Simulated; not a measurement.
Band structure of LiIn

```
Li In
1.0
     0.00000    3.39300    3.39300
     3.39300    0.00000    3.39300
     3.39300    3.39300    0.00000
Li In
2 2
Direct
  0.00000 0.00000 0.00000
  0.25000 0.25000 0.25000
  0.50000 0.50000 0.50000
  0.75000 0.75000 0.75000
```

Atom numbers follow the list: Li1, Li2, In3, In4.

The cell is COD entry 1539527, as deposited and not checked against the literature; nothing was relaxed. It is an old determination, and later ones may differ.

Spin–orbit coupling is left out, though it moves levels of the heavy atoms by tenths of an eV or more.

Theory: DFT, PBEsol, all-electron LAPW, scalar-relativistic.

Sampling and basis: a Γ-centred 9×9×9 k mesh, Fermi–Dirac smearing of 0.03 eV, basis error target 1 meV/atom, no spin polarisation.

Points in fractions of the reciprocal vectors of this cell: Γ (0, 0, 0), X (0.5, 0, 0.5), U (0.625, 0.25, 0.625), K (0.375, 0.375, 0.75), L (0.5, 0.5, 0.5), W (0.5, 0.25, 0.75). The path runs Γ–X–U–K–Γ–L–W–X. Energies are in eV from the Fermi level; (×n) counts levels within 4 meV of each other, which need not be degenerate by symmetry.

**Question.** List the levels at X between -14 and 1 eV.

**Answer.** -6.40 (×2), -2.86 (×2), -0.08 (×2).

**Question.** List the levels at W between -14 and 1 eV.

**Answer.** -6.32 (×2), -3.40 (×2).

**Question.** List the levels at L between -14 and 1 eV.

**Answer.** -7.77, -5.66, -0.83 (×2), -0.03, 0.93 (×2).

**Question.** What is the band gap?

**Answer.** none: bands cross the Fermi level, a metal.

The run behind this (4 atoms in its input) took 47 s on one thread of Arm Neoverse V1, with a peak memory of 0.45 GiB. Command: `dft run input.yaml --threads 1 --pin off --max-ram 4096MiB --backend cpu --events-out ev --progress --plain --runs-dir out`. The host was shared, and the program was a development build.
